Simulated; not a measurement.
**TiS2: phonons with LDA**

Crystal: TiS2.

```xyz
3
Lattice="3.4120 0.0000 0.0000 -1.7060 2.9549 0.0000 0.0000 0.0000 5.6950" Properties=species:S:1:pos:R:3 pbc="T T T"
Ti    0.0000    0.0000    0.0000
S     1.7060    0.9850    4.2713
S     0.0000    1.9699    1.4238
```

* Program: an electronic-structure code
* Task: phonons
* Functional: LDA
* Potentials or basis: built-in PAW
* Cutoff: 420 eV (not typed: the program's choice for these potentials)
* k mesh: 7 × 7 × 4
* Occupations: fermi-dirac, width 0.05 eV
* Spin: no spin polarisation

The band gap on the k mesh is none (metal or under the smearing width) and the highest phonon frequency at Γ is 344 cm⁻¹.

Levels at points of the mesh, in eV from the Fermi level:
| k point | band 9 | band 10 | band 11 | band 12 | band 13 | band 14 | band 15 | band 16 |
| --- | --- | --- | --- | --- | --- | --- | --- | --- |
| (0.00, 0.00, 0.00) | -2.74 | 0.02 | 0.11 | 0.11 | 0.46 | 0.46 | 0.85 | 3.47 |
| (0.00, 0.00, -0.50) | -2.70 | -2.48 | -0.07 | -0.07 | 0.44 | 0.44 | 1.46 | 3.78 |

Phonon frequencies in cm⁻¹ (negative: imaginary):
```
              q point                    frequencies
(0.000, 0.000, 0.000)  0 0 0 122 122 225 225 311 344
```

Wall time 10 s on 2 threads of Intel(R) Xeon(R) Platinum 8488C (Sapphire Rapids), on a shared host, peak memory 0.55 GiB.
